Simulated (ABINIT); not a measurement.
The system is ZrSiS.

```
Zr S Si
1.0
     3.54400    0.00000    0.00000
     0.00000    3.54400    0.00000
     0.00000    0.00000    8.05500
Zr S Si
2 2 2
Direct
  0.50000 0.00000 0.72750
  0.00000 0.50000 0.27250
  0.50000 0.00000 0.37800
  0.00000 0.50000 0.62200
  0.50000 0.50000 0.00000
  0.00000 0.00000 0.00000
```

* Program: ABINIT 10.8.3 (patched build)
* Task: single point
* Functional: PBE
* Potentials or basis: JTH PAW PBE v2.0
* Cutoff: 544 eV
* k mesh: 8 × 8 × 4
* Occupations: fermi-dirac, width 0.05 eV
* Spin: no spin polarisation

On this cell: pressure 1.7 GPa; largest force 0.327 eV/Å; band gap on the k mesh none (metal or under the smearing width).

The same run follows on a disturbed copy (atoms moved at random, drawn with an rms of 0.05 Å):

```
Zr S Si
1.0
     3.54400    0.00000    0.00000
     0.00000    3.54400    0.00000
     0.00000    0.00000    8.05500
Zr S Si
2 2 2
Direct
  0.50255 0.01615 0.72815
  0.00289 0.49770 0.26953
  0.48041 0.00946 0.37441
  0.00546 0.50362 0.62689
  0.49579 0.50566 0.99388
  0.00983 0.00934 0.99880
```

Question: What changes?

Answer: The energy (extrapolated to zero smearing) moves by +12.3 meV/atom; pressure 2.4 GPa; largest force 0.816 eV/Å; band gap on the k mesh none (metal or under the smearing width).

Forces on the atoms (eV/Å):
```
Zr   0.114 -0.450  0.110
Zr  -0.559  0.430 -0.318
S    0.703 -0.312  0.272
S   -0.234  0.336 -0.486
Si   0.300  0.153  0.413
Si  -0.324 -0.157  0.010
```

Stress tensor (GPa, compression positive):
```
 2.05 -0.16  0.27
-0.16  2.45  0.32
 0.27  0.32  2.64
```

Of two timed runs behind this (PBE single point; inputs of 6 atoms), the shorter took 4 min of wall time and the longer 12 min, on one thread of Arm Neoverse V1. Launch command: `abinit run.abi > log 2>&1`. The hosts were shared, so the times are rough.
